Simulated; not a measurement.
CsO (Immm), clamped-ion strain scan

Theory: DFT PBE, scalar-relativistic, plane waves, PAW. The runs took a 420 eV cutoff, a Γ-centred 8×8×8 mesh and Gaussian smearing (0.05 eV). Spin–orbit coupling is left out, which matters for the heavy elements here. No spin polarisation. Energies are free energies at this smearing, counted from the undisturbed cell; pressure is positive in compression.

Zero of the scan (as given, not relaxed at this level; it stands at 0.6 GPa, and it needn't be the usual structure):

```
Cs O
1.0
    -2.16100    3.21500    3.75850
     2.16100   -3.21500    3.75850
     2.16100    3.21500   -3.75850
Cs O
2 2
Direct
  0.25000 0.25000 0.00000
  0.75000 0.75000 0.00000
  0.62000 0.00000 0.62000
  0.38000 0.00000 0.38000
```

The cell is strained by ε times the Voigt pattern (1, -1, 0, 0, 0, 0) (xx, yy, zz, yz, xz, xy; engineering shear) with fractional coordinates fixed.

```tsv
ε	ΔE (meV/atom)
-0.0600	37.6
-0.0450	23.2
-0.0300	12.1
-0.0150	4.3
0.0000	0.0
0.0150	-0.8
0.0300	2.2
0.0450	9.1
0.0525	14.1
0.0600	20.2
```

(1) Predict the gap on the mesh (eV) at each point.

Answers

(1)
```tsv
ε	gap on the mesh (eV)
-0.0600	1.88
-0.0450	1.90
-0.0300	1.89
-0.0150	1.86
0.0000	1.82
0.0150	1.76
0.0300	1.69
0.0450	1.62
0.0525	1.58
0.0600	1.54
```

Timing: 9 of the runs behind this (PBE single point; inputs of 4 atoms) took 10 to 12 s of wall time each (median 11 s), on one thread (processor not recorded). The program was a development build.
